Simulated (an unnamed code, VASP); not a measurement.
# Ba5Sr3Ti8O24 (Ba0.68Sr0.32TiO3, tetragonal perovskite) in two plane-wave programs

Aim: how closely do two programs agree when they are given the same cell, functional and k mesh? The cell is invented: As first built, before any earlier steps moved the atoms or strained the cell (in the runner's words): 2x2x2 conventional cells of the BaTiO3 type (40 atoms: 24 O, 8 Ti, 3 Sr, 5 Ba); Ba/Sr share their sites, one random draw; start lattice of BaTiO3; atoms moved at random by 0.02 A. It may not be a known or stable phase. Of the first pair: The structure shown is the start of the unnamed-code relaxation below; VASP solves that cell, so the two are compared at the walk's first step.

Main program and level: unnamed code; plane waves, with VASP 6.6.1 beside it; PBE and PBE with D3(BJ).

## Step 1: The structure

The cell holds 40 atoms: 24 O, 8 Ti, 3 Sr and 5 Ba. Its edges and angles: a = 8.000 Å, b = 8.000 Å, c = 8.036 Å, α = 90.0°, β = 90.0°, γ = 90.0°. It derives from BaTiO3 (BaTiO3 type, space group 99), repeated 2×2×2. As first built, before any earlier steps moved the atoms or strained the cell (in the runner's words): 2x2x2 conventional cells of the BaTiO3 type (40 atoms: 24 O, 8 Ti, 3 Sr, 5 Ba); Ba/Sr share their sites, one random draw; start lattice of BaTiO3; atoms moved at random by 0.02 A.

## Step 2: unnamed code: relaxation, PBE

The unnamed code runs on its default PAW (the set named soft_2) files.

The two programs are compared at the cell with which this relaxation starts, whose forces are those of its first step.

Contents of input.yaml:

```yaml
crystal:
  lattice:
    - [7.9996, 0.0, 0.0]
    - [0.0, 7.9996, 0.0]
    - [0.0, 0.0, 8.036]
  atoms:
    - { symbol: O, position: [0.24886, 0.24752, 0.00965] }
    - { symbol: O, position: [0.25335, 0.99877, 0.25696] }
    - { symbol: O, position: [0.00122, 0.25089, 0.25876] }
    - { symbol: O, position: [0.24767, 0.24993, 0.51123] }
    - { symbol: O, position: [0.24664, 0.99886, 0.75377] }
    - { symbol: O, position: [0.99678, 0.2454, 0.75791] }
    - { symbol: O, position: [0.24683, 0.75068, 0.00989] }
    - { symbol: O, position: [0.24953, 0.49371, 0.25716] }
    - { symbol: O, position: [0.99988, 0.75028, 0.25469] }
    - { symbol: O, position: [0.24881, 0.74755, 0.50749] }
    - { symbol: O, position: [0.25265, 0.49798, 0.75842] }
    - { symbol: O, position: [0.00221, 0.74854, 0.75822] }
    - { symbol: O, position: [0.75028, 0.25016, 0.00645] }
    - { symbol: O, position: [0.75019, 0.0034, 0.25465] }
    - { symbol: O, position: [0.50215, 0.2503, 0.2569] }
    - { symbol: O, position: [0.755, 0.25191, 0.50652] }
    - { symbol: O, position: [0.75019, 0.00144, 0.75803] }
    - { symbol: O, position: [0.50171, 0.24983, 0.76016] }
    - { symbol: O, position: [0.7536, 0.74831, 0.01001] }
    - { symbol: O, position: [0.74884, 0.50032, 0.25555] }
    - { symbol: O, position: [0.49855, 0.74951, 0.26074] }
    - { symbol: O, position: [0.75286, 0.74669, 0.50752] }
    - { symbol: O, position: [0.75162, 0.49502, 0.75735] }
    - { symbol: O, position: [0.49976, 0.75314, 0.76022] }
    - { symbol: Ti, position: [0.24918, 0.24908, 0.24438] }
    - { symbol: Ti, position: [0.25381, 0.24893, 0.74424] }
    - { symbol: Ti, position: [0.25088, 0.7497, 0.24451] }
    - { symbol: Ti, position: [0.24721, 0.74997, 0.7439] }
    - { symbol: Ti, position: [0.75292, 0.25163, 0.24494] }
    - { symbol: Ti, position: [0.75167, 0.24915, 0.74762] }
    - { symbol: Ti, position: [0.74999, 0.75146, 0.24179] }
    - { symbol: Ti, position: [0.75087, 0.74578, 0.73993] }
    - { symbol: Sr, position: [0.99924, 0.99775, 0.50041] }
    - { symbol: Sr, position: [0.00561, 0.49792, 0.99845] }
    - { symbol: Sr, position: [0.50051, 0.00123, 0.49956] }
    - { symbol: Ba, position: [0.99949, 0.00176, 0.00129] }
    - { symbol: Ba, position: [0.99742, 0.4998, 0.50009] }
    - { symbol: Ba, position: [0.49736, 0.00065, 0.99786] }
    - { symbol: Ba, position: [0.50243, 0.50048, 0.00022] }
    - { symbol: Ba, position: [0.49852, 0.4997, 0.49503] }
kpoints:
  mp_grid: { grid: [2, 2, 2], shift: [0.5, 0.5, 0.5] }
hamiltonian:
  xc: pbe
scf:
  occupations: { method: fixed }
output:
  forces: true
  stress: true
relax:
  f_tol: 0.02
  max_steps: 45
  cell: { stress_tol: 0.1 }
```

On the command line:

```sh
$ dft run input.yaml --threads 4 --pin off --max-ram 15360MiB --backend cpu --events-out ev --progress --plain --runs-dir out
```

Numbers of over 12 decimals in the logs are rounded to 6 here.

Output:

```text
The last accepted step is kept in <dir> (removed where the run ends without a failure and the disk answers)
Engine: dft, x86_64-unknown-linux-gnu
Pseudopotentials: kind: paw
Pseudopotential: O, paw, valence charge 6, recommended cutoff 420 eV (normal), O.paw
Pseudopotential: Ti, paw, valence charge 12, recommended cutoff 420 eV (normal), Ti.paw
Pseudopotential: Sr, paw, valence charge 10, recommended cutoff 420 eV (normal), Sr.paw
Pseudopotential: Ba, paw, valence charge 10, recommended cutoff 420 eV (normal), Ba.paw
Functional definition: PBE
  parameter kappa = 0.804
  parameter beta = 0.066725
  exchange = pbe_x(kappa = kappa, mu = beta*pi^2/3)
  correlation = pbe_c(beta = beta)
Crystal: 40 atoms, lattice volume = 514.253 Å³
Basis set: ecut = 420 eV, 10011 PW (Γ), exchange–correlation on 108×108×108 points (8 copies of the dense FFT grid, shifted against one another)
Bands: 200, of which v1, the nominal top of the filled ones, is band 160 counted from 1 (159 counted from 0)
Symmetry: 1 space group operations
Space group: P1 (ITA 1), of the structure as read, at distance tolerance 8.0e-5 Å
k-points: 4 of 8 (time reversal used)
Non-local potential: O, projectors of the file, l = 0: 2, l = 1: 2, l = 2: 1
Non-local potential: Ti, projectors of the file, l = 0: 3, l = 1: 2, l = 2: 3, l = 3: 1
Non-local potential: Sr, projectors of the file, l = 0: 3, l = 1: 2, l = 2: 2
Non-local potential: Ba, projectors of the file, l = 0: 3, l = 1: 2, l = 2: 2, l = 3: 2
PAW form: soft (Blöchl's): semilocal exchange-correlation on the pseudo side does not see the compensation charge
PAW one-centre angular grid: O, 110 points (default); XC on 64 Gauss nodes
PAW one-centre angular grid: Ti, 590 points (default); XC on 64 Gauss nodes
PAW one-centre angular grid: Sr, 110 points (default); XC on 64 Gauss nodes
PAW one-centre angular grid: Ba, 194 points (default); XC on 64 Gauss nodes
Initial density: superposition of atomic densities (neutral atoms: chi_scale 0, normalization atom), corrected by the library's trained network
Initial wavefunctions: pseudopotential atomic-orbital guess
Functional: x = pbe(κ = 0.804, μ = 0.219515), c = pbe(β = 0.066725)
SCF iter   1: F=—  HF=-74061.086109 eV  |F-HF|=—  |Δ(HF+E_count)|=         —  Δρ=2.08e-3  dr2=1.72e-2  ethr=1.77e-3  ⟨swp⟩=5.0  Hψ=2576  notcnv=0  defer=136
preconditioner: auto → Resta (q_TF=auto, 2.521 Å⁻¹)  ε∞=5.8  [insulator: Δε(μ)=2.489 eV  Ē_g=11.839 eV  n_scr=146 (ndim 8)  ℏωp=25.9 eV  f_vac=0.000  ε∞_Penn≈5.8]
SCF iter   2: F=—  HF=-74061.099240 eV  |F-HF|=—  |Δ(HF+E_count)|=   1.31e-2  Δρ=1.14e-3  dr2=4.31e-3  ethr=5.38e-6  ⟨swp⟩=3.0  Hψ=1722  notcnv=0  defer=152
SCF iter   3: F=—  HF=-74061.099361 eV  |F-HF|=—  |Δ(HF+E_count)|=   1.21e-4  Δρ=5.51e-4  dr2=5.97e-4  ethr=1.35e-6  ⟨swp⟩=2.0  Hψ=960  notcnv=0  defer=152
SCF iter   4: F=—  HF=-74061.099992 eV  |F-HF|=—  |Δ(HF+E_count)|=   6.31e-4  Δρ=1.92e-4  dr2=1.11e-4  ethr=1.87e-7  ⟨swp⟩=2.0  Hψ=1121  notcnv=0  defer=144
SCF iter   5: F=—  HF=-74061.100074 eV  |F-HF|=—  |Δ(HF+E_count)|=   8.12e-5  Δρ=5.37e-5  dr2=1.83e-5  ethr=3.48e-8  ⟨swp⟩=2.0  Hψ=1304  notcnv=0  defer=136
SCF iter   6: F=—  HF=-74061.096007 eV  |F-HF|=—  |Δ(HF+E_count)|=   4.07e-3  Δρ=3.44e-5  dr2=6.82e-6  ethr=5.72e-9  ⟨swp⟩=2.0  Hψ=1304  notcnv=0  defer=136
SCF iter   7: F=—  HF=-74061.096009 eV  |F-HF|=—  |Δ(HF+E_count)|=   2.01e-6  Δρ=1.78e-5  dr2=1.73e-6  ethr=2.13e-9  ⟨swp⟩=2.0  Hψ=1012  notcnv=0  defer=136
SCF iter   8: F=—  HF=-74061.096009 eV  |F-HF|=—  |Δ(HF+E_count)|=   9.84e-8  Δρ=1.21e-5  dr2=6.96e-7  ethr=5.40e-10  ⟨swp⟩=2.0  Hψ=1304  notcnv=0  defer=136
SCF iter   9: F=-74061.096009 eV  HF=-74061.096009 eV  |F-HF|=6.29e-9  |Δ(HF+E_count)|=   4.83e-8  Δρ=4.14e-6  dr2=5.08e-8  ethr=3.13e-11  ⟨swp⟩=3.8  Hψ=3245  notcnv=0
SCF 1 converged in 9 iterations: F = -74061.096009 eV  dr2 = 5.08e-8
  greatest PAW one-centre occupation: 0.999 electrons in one spin orbital (limit 2), on the Ti atom at site 29 (counted from 0), in its partial waves of l = 0
relax step   1: F+E_penalty+E_count = -74061.09600929 eV  Δ(F+E_penalty+E_count) = +0.000e0 eV  max|allowed force component| = 8.620e-1 eV/Å  Δτ_max = 0.0000 Å  P = -1.039 GPa  Ω = 514.253 Å³  (9 SCF iters, dr2 threshold 1.00e-7 eV, accepted)
Crystal: 40 atoms, lattice volume = 511.426 Å³
Basis set: ecut = 420 eV, 9933 PW (Γ), exchange–correlation on 108×108×108 points (8 copies of the dense FFT grid, shifted against one another)
Initial density: handed on by an earlier stage of this run
Initial wavefunctions: those handed on with the density
iter 1 solved again at ethr=3.28e-4 eV; its pass at ethr=3.10e-3 eV (dr2=1.05e0 eV) is discarded
SCF iter   1: F=—  HF=-74061.271665 eV  |F-HF|=—  |Δ(HF+E_count)|=         —  Δρ=1.01e-2  dr2=1.06e0  ethr=3.28e-4  ⟨swp⟩=1.0  Hψ=2745  notcnv=0  defer=137
[...]
SCF iter   2: F=—  HF=-74061.482774 eV  |F-HF|=—  |Δ(HF+E_count)|=   1.66e-3  Δρ=7.45e-5  dr2=4.90e-6  ethr=1.82e-9  ⟨swp⟩=3.0  Hψ=1831  notcnv=0  defer=152
SCF iter   3: F=—  HF=-74061.482894 eV  |F-HF|=—  |Δ(HF+E_count)|=   1.20e-4  Δρ=4.59e-5  dr2=4.98e-7  ethr=1.53e-9  ⟨swp⟩=2.0  Hψ=934  notcnv=0  defer=152
[...]
SCF converged after 7 iterations
Free energy (F): -74061.482980 eV
Harris-Foulkes:  -74061.482980 eV  (|F-HF|=4.37e-11)
Internal energy: -74061.482980 eV  (E = F + TS)
E sigma→0 (E₀):  -74061.482980 eV
Fermi energy:    9.479622 eV
--- Per-component energies (eV) ---
  E_band       = -1464.657264
  E_kinetic    = 7980.507609
  E_local      = -18178.461331  (includes V_loc(G=0)·N_el)
  E_nonlocal   = 2063.629573
  E_hartree    = 6799.710132
  E_xc         = -3942.125122
  E_vxc        = -4440.919558  (∫ρ·V_xc dr)
  E_paw        = -46364.090721  (= ΣΔE_a)
  E_vpaw       = -2488.891888  (= ΣTr[D̂ρ^β])
  E_aug_tail   = 0.058413  (compensation charges beyond the density's cutoff)
  E_ewald      = -22420.711533
  E_smearing   = -0.000000  (= −TS)
  E_closure    = 0.000000  (closes the sum)
  Σ components = -74061.482980   (vs F -74061.482980, Δ=0.00e0)
--- Forces (eV/Å), atoms counted from 1 ---
  atom   1  O     -0.00079713    -0.00138989    -0.00065455
  atom   2  O     -0.00154917    -0.00027681     0.00111512
  atom   3  O     -0.00057643    -0.00028265    -0.00012097
  atom   4  O     -0.00197545    -0.00047193     0.00056004
  atom   5  O     -0.00173415     0.00093189    -0.00146798
  atom   6  O      0.00158163    -0.00053420     0.00007927
  atom   7  O     -0.00057879     0.00060847    -0.00133852
  atom   8  O     -0.00063916     0.00072903     0.00012957
  atom   9  O      0.00159582    -0.00048947     0.00051580
  atom  10  O     -0.00196586     0.00015383    -0.00060674
  atom  11  O      0.00051324     0.00026640    -0.00154016
  atom  12  O      0.00083870    -0.00125487     0.00095500
  atom  13  O      0.00057748    -0.00050389    -0.00048048
  atom  14  O      0.00046078    -0.00014206    -0.00074862
  atom  15  O     -0.00057539    -0.00145376     0.00176234
  atom  16  O     -0.00048273     0.00077956     0.00014262
  atom  17  O     -0.00135830     0.00001010    -0.00051713
  atom  18  O      0.00063682    -0.00023188     0.00031822
  atom  19  O     -0.00037874     0.00000083    -0.00201123
  atom  20  O      0.00117479    -0.00037530    -0.00001439
  atom  21  O      0.00062984     0.00005665     0.00093503
  atom  22  O     -0.00175538    -0.00000549    -0.00037778
  atom  23  O      0.00110618     0.00102002    -0.00008478
  atom  24  O      0.00000733     0.00063689    -0.00079302
[...]
atom  33  Sr     0.00153381    -0.00007148     0.00150838
  atom  34  Sr    -0.00161611    -0.00011608     0.00172390
  atom  35  Sr    -0.00048913    -0.00169571     0.00287350
  atom  36  Ba     0.00062659     0.00159547    -0.00256124
  atom  37  Ba     0.00134828     0.00340806    -0.00136795
  atom  38  Ba     0.00099794     0.00161706    -0.00234289
  atom  39  Ba     0.00219611     0.00030453     0.00028889
  atom  40  Ba     0.00023909     0.00233627    -0.00107335
  max |Σ_I F_I| component: 3.00e-5 eV/Å
--- Stress (GPa, compression-positive) ---
        0.018791       0.017337      -0.014643
        0.017337       0.060769      -0.011491
       -0.014643      -0.011491       0.041071
  P = ⅓ Tr σ = 0.0402 GPa (0.402 kbar)
--- Relaxed structure (7 steps of the walk, 6 accepted, 1 SCFs on fresh bases) ---
  F+E_penalty+E_count = -74061.48297978 eV   max|allowed force component| = 5.098e-3 eV/Å   (the final SCF, on the basis selected at the relaxed cell)
  cell:  # Å, volume = 517.2753 Å³
    - [7.991464, 0.013122, -0.014134]
    - [0.013122, 8.038352, -0.018830]
    - [-0.014198, -0.018916, 8.052547]
  atoms:
    - { symbol: O, position: [0.244822, 0.247684, 0.011250] }
    - { symbol: O, position: [0.246720, 0.992863, 0.261651] }
    - { symbol: O, position: [-0.00452687, 0.241361, 0.261533] }
    - { symbol: O, position: [0.246828, 0.240915, 0.510197] }
    - { symbol: O, position: [0.245568, 0.993042, 0.753377] }
    - { symbol: O, position: [0.995309, 0.244174, 0.754798] }
    - { symbol: O, position: [0.244326, 0.744838, 0.011961] }
    - { symbol: O, position: [0.244854, 0.491924, 0.255656] }
    - { symbol: O, position: [0.995334, 0.748184, 0.258958] }
    - { symbol: O, position: [0.245767, 0.750085, 0.510050] }
    - { symbol: O, position: [0.244318, 0.491195, 0.757759] }
    - { symbol: O, position: [-0.00487852, 0.744407, 0.758327] }
    - { symbol: O, position: [0.750784, 0.246697, 0.011354] }
    - { symbol: O, position: [0.747319, -0.00731854, 0.262014] }
    - { symbol: O, position: [0.494337, 0.242803, 0.259978] }
    - { symbol: O, position: [0.747462, 0.240588, 0.510395] }
    - { symbol: O, position: [0.748096, -0.00716624, 0.753406] }
    - { symbol: O, position: [0.494351, 0.243132, 0.754045] }
    - { symbol: O, position: [0.751128, 0.745464, 0.011931] }
    - { symbol: O, position: [0.750517, 0.491840, 0.256638] }
    - { symbol: O, position: [0.494348, 0.748805, 0.259648] }
    - { symbol: O, position: [0.748162, 0.750042, 0.510269] }
    - { symbol: O, position: [0.750839, 0.491230, 0.757126] }
    - { symbol: O, position: [0.494457, 0.747670, 0.755189] }
    - { symbol: Ti, position: [0.256304, 0.258709, 0.243589] }
    - { symbol: Ti, position: [0.257279, 0.256798, 0.741679] }
    - { symbol: Ti, position: [0.257231, 0.760424, 0.245308] }
    - { symbol: Ti, position: [0.256811, 0.761268, 0.740969] }
    - { symbol: Ti, position: [0.759852, 0.258487, 0.243785] }
    - { symbol: Ti, position: [0.759816, 0.257099, 0.742228] }
    - { symbol: Ti, position: [0.759880, 0.759854, 0.245033] }
    - { symbol: Ti, position: [0.758496, 0.760894, 0.741343] }
    - { symbol: Sr, position: [1.005858, 1.007115, 0.494898] }
    - { symbol: Sr, position: [0.00628449, 0.508310, 0.993517] }
    - { symbol: Sr, position: [0.506578, 0.00743772, 0.494562] }
    - { symbol: Ba, position: [1.003034, 0.00264626, -0.000439071] }
    - { symbol: Ba, position: [1.003029, 0.502890, 0.499841] }
    - { symbol: Ba, position: [0.503174, 0.00271501, 0.999742] }
    - { symbol: Ba, position: [0.503244, 0.503267, -0.000863669] }
    - { symbol: Ba, position: [0.503182, 0.502756, 0.499769] }
```

Run time: 69 s. Hardware: 4 threads of Intel Xeon Platinum 8559C (Emerald Rapids), shared host; peak memory 2 GiB.

Reading the cycles: dr2 is the Hartree energy of the density residual (eV), the measure of convergence; HF is the Harris–Foulkes estimate of the energy, which meets the free energy F at convergence.

(Part 1 of 3 ends here.)

[Lines on the potential files, build, host, timing and source positions are cut from VASP's logs without a mark.]

[Logs are printed without paths, hosts, clocks, repeated set-up lines and the standing remarks that a program may print on its own settings, such as how far it seeks lower states.]

[Hosts, paths, dates, database ids (printed as entryN), source tags and the programs' standing remarks are cut or masked in the printed files.]

[VASP runs that did not converge can be left out without a line of their own.]
